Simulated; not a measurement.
**YAlSi: levels along high-symmetry lines**

```yaml
crystal:
  lattice:
    - [1.99738, -5.14915, 0.00000]
    - [1.99738, 5.14915, 0.00000]
    - [0.00000, 0.00000, 5.70850]
  atoms:
    - { symbol: Y, position: [0.69420, 0.30580, 0.75000] }
    - { symbol: Y, position: [0.30580, 0.69420, 0.25000] }
    - { symbol: Al, position: [0.00000, 0.00000, 0.50000] }
    - { symbol: Al, position: [0.00000, 0.00000, 0.00000] }
    - { symbol: Si, position: [0.40080, 0.59920, 0.75000] }
    - { symbol: Si, position: [0.59920, 0.40080, 0.25000] }
```

Atom numbers follow the list: Y1, Y2, Al3, Al4, Si5, Si6.

The cell is COD entry 1533018, as deposited and not checked against the literature; nothing was relaxed.

Method: DFT, PBE, all-electron LAPW, scalar-relativistic.

The runs use a Γ-centred 9×9×6 k mesh, Fermi–Dirac smearing of 0.05 eV, basis error target 1 meV/atom, no spin polarisation.

Points in fractions of the reciprocal vectors of this cell: Γ (0, 0, 0), Y (-0.5, 0.5, 0), C0 (-0.288, 0.712, 0), Σ0 (0.288, 0.288, 0), Z (0, 0, 0.5), A0 (0.288, 0.288, 0.5), E0 (-0.288, 0.712, 0.5), T (-0.5, 0.5, 0.5). The path joins them by straight lines in the order Γ–Y–C0–Σ0–Γ–Z–A0–E0–T; legs that retrace an earlier one aren't tabulated. Energies are in eV from the Fermi level.

Task: Is there a gap?

Result: none: bands cross the Fermi level, a metal.

Task: List the levels between -8 and 3 eV at the symmetry points.

Result: 
Γ: -7.96, -5.12, -3.39, -2.74, -2.45, -1.83, -1.76, -1.26, -0.73, 0.85, 1.17, 1.87, 2.12, 2.91
Y: -5.42, -4.38, -4.16, -2.09, -1.62, -1.27, -0.35, 0.41, 0.81, 1.57, 2.21, 2.25, 2.36, 2.90
C0: -7.13, -7.06, -4.17, -4.03, -2.71, -2.68, -2.64, -1.26, -1.08, 0.42, 0.42, 2.35, 2.83
Σ0: -7.13, -7.06, -4.17, -4.03, -2.71, -2.68, -2.64, -1.26, -1.08, 0.42, 0.42, 2.35, 2.83
Z: -3.75 (×2), -2.40 (×2), -2.10 (×2), -0.94 (×2), 1.10 (×2), 1.48 (×2), 2.46 (×2)
A0: -7.90 (×2), -6.19 (×2), -3.69 (×2), -1.55 (×2), -1.02 (×2), 0.62 (×2), 2.02 (×2)
E0: -7.90 (×2), -6.19 (×2), -3.69 (×2), -1.55 (×2), -1.02 (×2), 0.62 (×2), 2.02 (×2)
T: -5.36 (×2), -1.75 (×2), -1.54 (×2), -0.50 (×2), 1.15 (×2), 1.23 (×2), 2.31 (×2)

Run time: the run behind this (6 atoms in its input) needed 49 s on 2 threads (processor not recorded). The program was a development build.
